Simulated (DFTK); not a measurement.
## TaC in DFTK: the effect of functional

TaC:

```xyz
2
Lattice="0.0000 2.2230 2.2230 2.2230 0.0000 2.2230 2.2230 2.2230 0.0000" Properties=species:S:1:pos:R:3 pbc="T T T"
Ta    0.0000    0.0000    0.0000
C     2.2230    2.2230    2.2230
```

Alike in all runs:

```yaml
Program: DFTK 0.8.2
Task: single point
Potentials_or_basis: SG15 1.2 (PBE)
Cutoff: 1225 eV
k_mesh: 10 × 10 × 10
Occupations: fermi-dirac, width 0.05 eV
Spin: no spin polarisation
```

```csv
functional,pressure (GPa)
LDA,-12.6
PBEsol,-2.4
RPBE,13.7
BLYP,13.3
AM05,-3.7
WC,?
```

Question: What does the run with functional WC give?

Answer: Pressure -1.5 GPa.

Caveats: the potentials were made for another functional, which shifts forces and pressure.

Runs at the PBE level aren't shown here.

Time and hardware: 6 timed runs behind this (inputs of 2 atoms) took 2.5 to 2.6 min of wall time each (median 2.5 min), on one thread of AMD EPYC 7R32 (Zen 2). The hosts were shared with other jobs.
